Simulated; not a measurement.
# HfPd (Pm-3m): relaxation of cell and atoms with revPBE

Aim: the relaxation of cell and atoms of HfPd with revPBE.

Everything below comes from runs of the program. Logs are shortened: lines on timing, memory, paths and dates and some standing lists are left out, and cuts for length are marked.

### 1 The structure

Symmetry: Pm-3m, No. 221, cubic system. The conventional cell has a = 3.306 Å, b = 3.306 Å, c = 3.306 Å, α = 90.00°, β = 90.00°, γ = 90.00°. Hf (site symmetry m-3m) is surrounded by 8 Pd at 2.86 Å. Pd (site symmetry m-3m) has 8 Hf at 2.86 Å as nearest neighbours.

The cell comes from a database or a generator and needn't be the stable form of this composition.

### 2 Relaxation of cell and atoms, revPBE

input.yaml

```yaml
crystal:
  lattice:
    - [3.30558441, 0.0, 0.0]
    - [0.0, 3.30558441, 0.0]
    - [0.0, 0.0, 3.30558441]
  atoms:
    - { symbol: Hf, position: [0.0, 0.0, 0.0] }
    - { symbol: Pd, position: [0.5, 0.5, 0.5] }
kpoints:
  mp_grid: { grid: [8, 8, 8] }
scf:
  occupations: { method: fermi_dirac, width: 0.05 }
hamiltonian:
  xc: revpbe
  pseudopotentials: { kind: all_electron, lapw: { basis_error: 0.001 } }
output:
  forces: true
  stress: true
relax:
  f_tol: 0.02
  max_steps: 60
  cell: {}
```

Potentials or basis: all-electron LAPW, scalar-relativistic.

Launch:

```sh
$ dft run input.yaml --threads 1 --pin off --max-ram 3072MiB --backend cpu --events-out ev --progress --plain --runs-dir out
```

Standard output:

```text
Warning: RAYON_NUM_THREADS=1 ignored (pool sized by the plan → 1); use --threads N
The last accepted step is kept in <dir> (removed where the run ends without a failure and the disk answers)
LAPW: plane waves up to 8.495 Å⁻¹, error target 1.0e-3 eV per atom; small_component_spin mean_spin; Pd in spheres of 1.357 Å, 28 of its electrons in bands, Dirac shells []; Hf in spheres of 1.419 Å, 42 of its electrons in bands, Dirac shells [] (how accurate: hamiltonian.pseudopotentials.lapw.basis_error, Limitations)
Engine: dft, aarch64-unknown-linux-gnu
Pseudopotentials: kind: all_electron
Pseudopotential: Hf, LAPW, valence charge 42, lapw/all_electron/scalar/gaussian/Hf, Koelling and Harmon's equation, gaussian nucleus
Pseudopotential: Pd, LAPW, valence charge 28, lapw/all_electron/scalar/gaussian/Pd, Koelling and Harmon's equation, gaussian nucleus
Functional definition: revPBE
  parameter kappa = 1.245
  parameter beta = 0.06672455060314922
  exchange = pbe_x(kappa = kappa, mu = beta*pi^2/3)
  correlation = pbe_c(beta = beta)
Crystal: 2 atoms, lattice volume = 36.120 Å³
Basis set: ecut = 274.94567253668606 eV, 365 PW (Γ), exchange–correlation at level 2
Bands: 42, of which v1, the nominal top of the filled ones, is band 35 counted from 1 (34 counted from 0)
Symmetry: 48 space group operations
Space group: Pm-3m (ITA 221), of the structure as read, at distance tolerance 3.3e-5 Å
k-points: 35 of 512
Non-local potential: Hf, projectors of the file, none
Non-local potential: Pd, projectors of the file, none
Initial density: superposition of atomic densities (chi_scale 0.1, normalization cell, long waves kept (reshape's long-wave potential 0.00 eV rms))
Initial wavefunctions: plane waves of lowest kinetic energy (no species holds an atomic orbital)
Functional: x = revpbe(κ = 1.245, μ = 0.2195149727645171), c = pbe(β = 0.06672455060314922)
iter 1 solved again at ethr=1.06e-2 eV; its pass at ethr=1.00e-1 eV (dr2=7.40e0 eV) is discarded
SCF iter   1: F=—  HF=-547575.734094 eV  |F-HF|=—  |Δ(HF+E_count)|=         —  Δρ=1.11e-1  dr2=7.40e0  ethr=1.06e-2  ⟨swp⟩=2.0  Hψ=8439  notcnv=0
preconditioner: auto → Kerker (q_TF=auto, 3.046 Å⁻¹)  [metal: Δε(μ)=0.044 eV  Ē_g=16.816 eV  σ=0.050 eV  W_gap=0.21  n_scr=18 (ndim 8)  ℏωp=36.0 eV  f_vac=0.000  D(μ)=3.72/eV (n_scr^D=56)]
SCF iter   2: F=—  HF=-547578.239244 eV  |F-HF|=—  |Δ(HF+E_count)|=    2.51e0  Δρ=7.83e-2  dr2=4.28e0  ethr=1.06e-2  ⟨swp⟩=2.7  Hψ=4157  notcnv=0
SCF iter   3: F=—  HF=-547572.739751 eV  |F-HF|=—  |Δ(HF+E_count)|=    5.50e0  Δρ=2.73e-2  dr2=5.17e-1  ethr=6.11e-3  ⟨swp⟩=2.0  Hψ=4130  notcnv=0
iter 4 solved again at ethr=4.61e-5 eV; its pass at ethr=7.39e-4 eV (dr2=3.23e-2 eV) is discarded
SCF iter   4: F=—  HF=-547572.450694 eV  |F-HF|=—  |Δ(HF+E_count)|=         —  Δρ=9.20e-3  dr2=3.23e-2  ethr=4.61e-5  ⟨swp⟩=2.0  Hψ=7607  notcnv=0
the basis was enlarged: its passes take 124.2 KiB over the memory plan, 1 of 1 planned eigensolver slots
SCF iter   5: F=—  HF=-547572.456930 eV  |F-HF|=—  |Δ(HF+E_count)|=   6.24e-3  Δρ=7.63e-3  dr2=2.61e-2  ethr=4.61e-5  ⟨swp⟩=2.0  Hψ=4351  notcnv=0
SCF iter   6: F=—  HF=-547572.457351 eV  |F-HF|=—  |Δ(HF+E_count)|=   4.21e-4  Δρ=2.62e-3  dr2=4.63e-3  ethr=3.73e-5  ⟨swp⟩=2.0  Hψ=4323  notcnv=0
SCF iter   7: F=—  HF=-547572.450309 eV  |F-HF|=—  |Δ(HF+E_count)|=   7.04e-3  Δρ=1.56e-3  dr2=1.43e-3  ethr=6.62e-6  ⟨swp⟩=2.0  Hψ=4351  notcnv=0
SCF iter   8: F=—  HF=-547572.449879 eV  |F-HF|=—  |Δ(HF+E_count)|=   4.30e-4  Δρ=4.38e-4  dr2=9.27e-5  ethr=2.05e-6  ⟨swp⟩=2.0  Hψ=4351  notcnv=0
SCF iter   9: F=—  HF=-547572.449853 eV  |F-HF|=—  |Δ(HF+E_count)|=   2.63e-5  Δρ=1.24e-4  dr2=6.13e-6  ethr=1.32e-7  ⟨swp⟩=2.0  Hψ=4351  notcnv=0
SCF iter  10: F=—  HF=-547572.449852 eV  |F-HF|=—  |Δ(HF+E_count)|=   5.67e-7  Δρ=2.49e-5  dr2=1.99e-7  ethr=8.76e-9  ⟨swp⟩=2.0  Hψ=4351  notcnv=0
SCF iter  11: F=-547572.449852 eV  HF=-547572.449852 eV  |F-HF|=2.44e-9  |Δ(HF+E_count)|=   2.58e-8  Δρ=7.50e-6  dr2=2.14e-8  ethr=2.84e-10  ⟨swp⟩=2.2  Hψ=4358  notcnv=0
SCF 1 converged in 11 iterations: F = -547572.449852 eV  dr2 = 2.14e-8
relax step   1: F+E_penalty+E_count = -547572.44985224 eV  Δ(F+E_penalty+E_count) = +0.000e0 eV  max|allowed force component| = 1.236e-29 eV/Å  Δτ_max = 0.0000 Å  P = +6.428 GPa  Ω = 36.120 Å³  (11 SCF iters, accepted)
Crystal: 2 atoms, lattice volume = 41.355 Å³
Basis set: ecut = 251.22319767076573 eV, 365 PW (Γ), exchange–correlation at level 2
Initial density: handed on by an earlier stage of this run
Initial wavefunctions: those handed on with the density
iter 1 solved again at ethr=1.44e-4 eV; its pass at ethr=1.00e-1 eV (dr2=1.01e-1 eV) is discarded
[... 18 lines left out ...]
iter 2 solved again at ethr=7.95e-7 eV; its pass at ethr=7.06e-5 eV (dr2=5.56e-4 eV) is discarded
SCF iter   2: F=—  HF=-547572.484205 eV  |F-HF|=—  |Δ(HF+E_count)|=   1.10e-2  Δρ=1.52e-3  dr2=5.57e-4  ethr=7.95e-7  ⟨swp⟩=2.0  Hψ=7130  notcnv=0
SCF iter   3: F=—  HF=-547572.481019 eV  |F-HF|=—  |Δ(HF+E_count)|=   3.19e-3  Δρ=3.66e-3  dr2=1.21e-2  ethr=7.95e-7  ⟨swp⟩=3.0  Hψ=4578  notcnv=0
SCF iter   4: F=—  HF=-547572.478793 eV  |F-HF|=—  |Δ(HF+E_count)|=   2.23e-3  Δρ=1.99e-3  dr2=3.77e-3  ethr=7.95e-7  ⟨swp⟩=2.0  Hψ=4323  notcnv=0
SCF iter   5: F=—  HF=-547572.478501 eV  |F-HF|=—  |Δ(HF+E_count)|=   2.92e-4  Δρ=4.73e-4  dr2=2.08e-4  ethr=7.95e-7  ⟨swp⟩=2.1  Hψ=4095  notcnv=0
SCF iter   6: F=—  HF=-547572.478118 eV  |F-HF|=—  |Δ(HF+E_count)|=   3.84e-4  Δρ=2.03e-4  dr2=1.84e-5  ethr=2.98e-7  ⟨swp⟩=2.0  Hψ=4332  notcnv=0
SCF iter   7: F=—  HF=-547572.478122 eV  |F-HF|=—  |Δ(HF+E_count)|=   3.99e-6  Δρ=9.35e-5  dr2=5.02e-6  ethr=2.63e-8  ⟨swp⟩=2.0  Hψ=4354  notcnv=0
SCF iter   8: F=—  HF=-547572.478121 eV  |F-HF|=—  |Δ(HF+E_count)|=   9.63e-8  Δρ=3.65e-5  dr2=1.07e-6  ethr=7.17e-9  ⟨swp⟩=2.0  Hψ=4354  notcnv=0
SCF iter   9: F=-547572.478121 eV  HF=-547572.478121 eV  |F-HF|=4.87e-8  |Δ(HF+E_count)|=   2.89e-7  Δρ=7.30e-6  dr2=3.42e-8  ethr=1.52e-9  ⟨swp⟩=2.0  Hψ=4354  notcnv=0
SCF 3 converged in 9 iterations: F = -547572.478121 eV  dr2 = 3.42e-8
relax step   3: F+E_penalty+E_count = -547572.47812107 eV  Δ(F+E_penalty+E_count) = -2.827e-2 eV  max|allowed force component| = 4.602e-31 eV/Å  Δτ_max = 0.0000 Å  P = -0.964 GPa  Ω = 37.877 Å³  (9 SCF iters, accepted)
Crystal: 2 atoms, lattice volume = 37.626 Å³
Basis set: ecut = 267.55846430787255 eV, 365 PW (Γ), exchange–correlation at level 2
iter 1 solved again at ethr=3.98e-7 eV; its pass at ethr=1.00e-1 eV (dr2=2.79e-4 eV) is discarded
SCF iter   1: F=—  HF=-547572.478990 eV  |F-HF|=—  |Δ(HF+E_count)|=         —  Δρ=5.61e-4  dr2=2.65e-4  ethr=3.98e-7  ⟨swp⟩=4.0  Hψ=7114  notcnv=0
preconditioner: auto → Kerker (q_TF=auto, 3.026 Å⁻¹)  [metal: Δε(μ)=0.106 eV  Ē_g=16.936 eV  σ=0.050 eV  W_gap=0.41  n_scr=18 (ndim 8)  ℏωp=35.3 eV  f_vac=0.000  D(μ)=1.24/eV (n_scr^D=6)]
iter 2 solved again at ethr=7.34e-9 eV; its pass at ethr=3.79e-7 eV (dr2=5.14e-6 eV) is discarded
SCF iter   2: F=—  HF=-547572.478923 eV  |F-HF|=—  |Δ(HF+E_count)|=   6.72e-5  Δρ=1.12e-4  dr2=5.13e-6  ethr=7.34e-9  ⟨swp⟩=2.0  Hψ=7378  notcnv=0
SCF iter   3: F=—  HF=-547572.478914 eV  |F-HF|=—  |Δ(HF+E_count)|=   8.78e-6  Δρ=2.89e-4  dr2=7.46e-5  ethr=7.33e-9  ⟨swp⟩=3.0  Hψ=4439  notcnv=0
SCF iter   4: F=—  HF=-547572.478901 eV  |F-HF|=—  |Δ(HF+E_count)|=   1.35e-5  Δρ=1.62e-4  dr2=2.47e-5  ethr=7.33e-9  ⟨swp⟩=2.0  Hψ=4354  notcnv=0
SCF iter   5: F=—  HF=-547572.478898 eV  |F-HF|=—  |Δ(HF+E_count)|=   2.55e-6  Δρ=3.84e-5  dr2=1.38e-6  ethr=7.33e-9  ⟨swp⟩=2.0  Hψ=4354  notcnv=0
SCF iter   6: F=—  HF=-547572.478896 eV  |F-HF|=—  |Δ(HF+E_count)|=   2.00e-6  Δρ=1.57e-5  dr2=1.07e-7  ethr=1.98e-9  ⟨swp⟩=2.0  Hψ=4354  notcnv=0
SCF iter   7: F=-547572.478896 eV  HF=-547572.478896 eV  |F-HF|=1.97e-8  |Δ(HF+E_count)|=   2.72e-8  Δρ=7.48e-6  dr2=3.14e-8  ethr=1.53e-10  ⟨swp⟩=2.0  Hψ=4354  notcnv=0
SCF 4 converged in 7 iterations: F = -547572.478896 eV  dr2 = 3.14e-8
relax step   4: F+E_penalty+E_count = -547572.47889597 eV  Δ(F+E_penalty+E_count) = -7.749e-4 eV  max|allowed force component| = 1.315e-30 eV/Å  Δτ_max = 0.0000 Å  P = -0.020 GPa  Ω = 37.626 Å³  (7 SCF iters, accepted)
iter 1 solved again at ethr=8.10e-11 eV; its pass at ethr=1.00e-1 eV (dr2=5.67e-8 eV) is discarded
SCF iter   1: F=—  HF=-547572.478895 eV  |F-HF|=—  |Δ(HF+E_count)|=         —  Δρ=2.99e-6  dr2=6.55e-9  ethr=8.10e-11  ⟨swp⟩=5.9  Hψ=9196  notcnv=0
preconditioner: auto → Kerker (q_TF=auto, 3.026 Å⁻¹)  [metal: Δε(μ)=0.105 eV  Ē_g=16.932 eV  σ=0.050 eV  W_gap=0.40  n_scr=18 (ndim 8)  ℏωp=35.3 eV  f_vac=0.000  D(μ)=1.22/eV (n_scr^D=6)]
SCF iter   2: F=-547572.478896 eV  HF=-547572.478896 eV  |F-HF|=3.14e-8  |Δ(HF+E_count)|=   1.76e-7  Δρ=3.93e-6  dr2=8.66e-9  ethr=1.02e-11 (applied; sched 9.35e-12)  ⟨swp⟩=3.0  Hψ=4445  notcnv=0
SCF 5 converged in 2 iterations: F = -547572.478896 eV  dr2 = 8.66e-9
relax step   5: F+E_penalty+E_count = -547572.47889553 eV  Δ(F+E_penalty+E_count) = +4.373e-7 eV  max|allowed force component| = 9.203e-31 eV/Å  Δτ_max = 0.0000 Å  P = -0.019 GPa  Ω = 37.626 Å³  stress off target by 1.89e-2 GPa  SCF on the basis re-selected at this cell (its energy is not comparable with the rows above)  (2 SCF iters)
basis re-selected at this cell: Δ(F+E_penalty+E_count) = +4.373e-7 eV, ΔP = +0.001 GPa vs the last step (what re-selecting the basis moved, after the strain that the cell walked since its last selection, with what the two solves' SCF thresholds leave and, on support functions, any second-order correction that the steps lacked; it is no measure of the basis error at this ecutwfc). This SCF's stress stands 1.89e-2 GPa from its target on what of the cell is left free (relax.cell.stress_tol is 5.00e-2 GPa) and its largest allowed force component is 9.20e-31 eV/Å (relax.f_tol is 2.00e-2 eV/Å): within both
SCF converged after 2 iterations
Free energy (F): -547572.478896 eV
Harris-Foulkes:  -547572.478896 eV  (|F-HF|=3.14e-8)
Internal energy: -547572.467766 eV  (E = F + TS)
E sigma→0 (E₀):  -547572.473331 eV
Entropy (-TS):   -0.011129 eV (-5.565 meV/atom)
Fermi energy:    20.993013 eV
--- Per-component energies (eV) ---
  E_band       = -7058.001568
  E_kinetic    = 599797.909302
  E_xc         = -12351.879561
  E_electrostatic = -1135018.497508  (all electrons and nuclei)
  E_smearing   = -0.011129  (= −TS)
  E_closure    = 0.000000  (closes the sum)
  E_atoms      = -547561.068039  (free atoms, spherical and without spin; not in F)
  Σ components = -547572.478896   (vs F -547572.478896, Δ=0.00e0)
  Basis errors (estimates in eV, not in F): energy 2.5e-4 per atom: plane waves 2.3e-4 (1.2e-4 summed), levels above the bands 1.0e-62, relativity 6.5e-8, radial functions 2.7e-5, core shells 5.4e-8; eigenvalues (radial functions only) 8.9e-7; not estimated: angular momenta, meshes, grids; target (lapw.basis_error) 1.0e-3; muffin-tin radii Pd 1.376 Å, Hf 1.439 Å
--- Forces (eV/Å), atoms counted from 1 ---
  atom   1  Hf    -0.00000000     0.00000000     0.00000000
  atom   2  Pd     0.00000000    -0.00000000     0.00000000
  max |Σ_I F_I| component: 1.58e-30 eV/Å
--- Stress (GPa, compression-positive) ---
       -0.018902      -0.000000       0.000000
       -0.000000      -0.018902       0.000000
        0.000000       0.000000      -0.018902
  P = ⅓ Tr σ = -0.0189 GPa (-0.189 kbar)
--- Relaxed structure (4 steps of the walk, 3 accepted, 1 SCFs on fresh bases) ---
  F+E_penalty+E_count = -547572.47889553 eV   max|allowed force component| = 9.203e-31 eV/Å   (the final SCF, on the basis selected at the relaxed cell)
  cell:  # Å, volume = 37.6259 Å³
    - [3.350906798253712, 1.2839532962581572e-34, -6.419766481290786e-34]
    - [1.2839532962581572e-34, 3.350906798253712, -6.419766481290786e-35]
    - [-3.8518598887744713e-34, -6.419766481290786e-35, 3.350906798253712]
  atoms:
    - { symbol: Hf, position: [-3.5326543673730627e-47, -8.279658673530616e-49, 3.3118634694122463e-48] }
    - { symbol: Pd, position: [0.5, 0.5, 0.5] }
```

Wall time 60 s (1 thread of Arm Neoverse V2, shared host); peak memory 0.37 GiB.

What came out:

| Quantity | Value |
| --- | --- |
| Free energy | -547572.4789 eV |
| Relaxed volume | 18.81 Å³/atom |
| Relaxed cell | a = 3.351 Å, b = 3.351 Å, c = 3.351 Å, α = 90.00°, β = 90.00°, γ = 90.00° |
| Space group after relaxing (to 0.05 Å) | Pm-3m (No. 221) |
| Energy gained by relaxing | 14.5 meV/atom |
| Ionic steps | 4 |
| Pressure after relaxing | 0.0 GPa |

The path:
```
step  energy change (eV)  largest force (eV/Å)  volume (Å³)
   1              0.0000                0.0000        36.12
   2             -0.0283                0.0000        37.88
   3             -0.0290                0.0000        37.63
   4             -0.0290                0.0000        37.63
```

Final structure:
```cif
data_structure
_symmetry_space_group_name_H-M 'P 1'
_symmetry_Int_Tables_number 1
_cell_length_a 3.3509
_cell_length_b 3.3509
_cell_length_c 3.3509
_cell_angle_alpha 90.000
_cell_angle_beta 90.000
_cell_angle_gamma 90.000
_cell_volume 37.63
loop_
_atom_site_label
_atom_site_type_symbol
_atom_site_fract_x
_atom_site_fract_y
_atom_site_fract_z
_atom_site_occupancy
Hf1 Hf 0.00000 0.00000 0.00000 1
Pd1 Pd 0.50000 0.50000 0.50000 1
```

Spin-orbit coupling is left out, which matters for the levels of Hf.
